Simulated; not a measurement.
Runs of the program on Bi2TeSe2 (Skippenite). Symmetry: R-3m, No. 166, trigonal system. The conventional cell has a = 4.183 Å, b = 4.183 Å, c = 29.137 Å, α = 90.00°, β = 90.00°, γ = 120.00°. Bi (site symmetry 3m) is surrounded by 3 Se at 2.93 Å and 3 Te at 3.06 Å. Te (site symmetry -3m) has 6 Bi at 3.06 Å as nearest neighbours. Se (site symmetry 3m) has 3 Bi at 2.93 Å as nearest neighbours.

```tsv
task	level	cutoff (eV)	gap on the mesh (eV)	pressure (GPa)	V0 of scaled cells (Å³/atom)	B0 (GPa)	largest force (eV/Å)
band structure	LDA	192	0.39	(a)	-	-	1.78
equation of state	LDA	-	-	-	29.64	62	-
band structure	PBEsol	192	0.43	1.9	-	-	(c)
band structure	r2SCAN	192	(b)	3.8	-	-	2.04
equation of state	PBEsol	-	-	-	30.33	59	-
```

Alike in all rows: potentials or basis all-electron LAPW, scalar-relativistic; no spin polarisation; cell as given; k mesh 7 × 7 × 7; smearing fermi-dirac 0.05 eV; basis error allowed 0.002 eV/atom.

**Question.** Fill in the values left out.

**Answer.** (a) 0.4; (b) 0.76; (c) 1.79.

Caveats: spin-orbit coupling is left out, which as a rule narrows the gap of such compounds by several tenths of an eV (some runs); forces of over 1 eV/Å show positions far from the minimum, so gaps and moduli don't describe the material at rest (some runs); the cell was scaled at fixed shape and fractional positions, which overstates the stiffness of a crystal with free parameters, most of all of layers and chains (some runs); spin-orbit coupling is left out, which moves the levels of the heavy elements (some runs).

A k mesh can miss the band edges, and the runs leave out spin-orbit coupling on Bi, Se, Te.

Not every run made on this cell is shown here.

Wall-clock times with 5 atoms in the input: LDA band structure, 33 s; r2SCAN band structure, 39 s; PBEsol band structure, 41 s; LDA equation of state, 3.7 min; PBEsol equation of state, 4 min. They ran on 4 threads of Intel Xeon at 2.7 GHz. Each time covers all that its run computed. The hosts were shared, and the program was a development build.
